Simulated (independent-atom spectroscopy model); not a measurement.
## Electron backscattering and penetration of LiTiTe₂

Material: LiTiTe₂, density 5.396 g/cm³ (from a DFT-relaxed cell). Monte Carlo simulation with 6000 electron tracks, free-atom Dirac elastic cross sections and the Joy-Luo stopping power; no straggling, secondaries or channelling.

Beam tilt 60° from the normal.

```
beam (keV)  backscatter coefficient  mean exit energy / beam energy  depth holding 99 % of tracks (nm)  median deposition depth (nm)  radius holding 90 % of exits (nm)
         2                     0.51                            0.73                                 50                            11                                 30
         3                     0.53                            0.75                                 88                            20                                 53
        15                     0.56                            0.80                               1000                           260                                600
```

Run: 0.47 s of CPU time on 1 thread of Intel(R) Xeon(R) Processor @ 2.60GHz (shared host), peak memory 0.87 GiB.
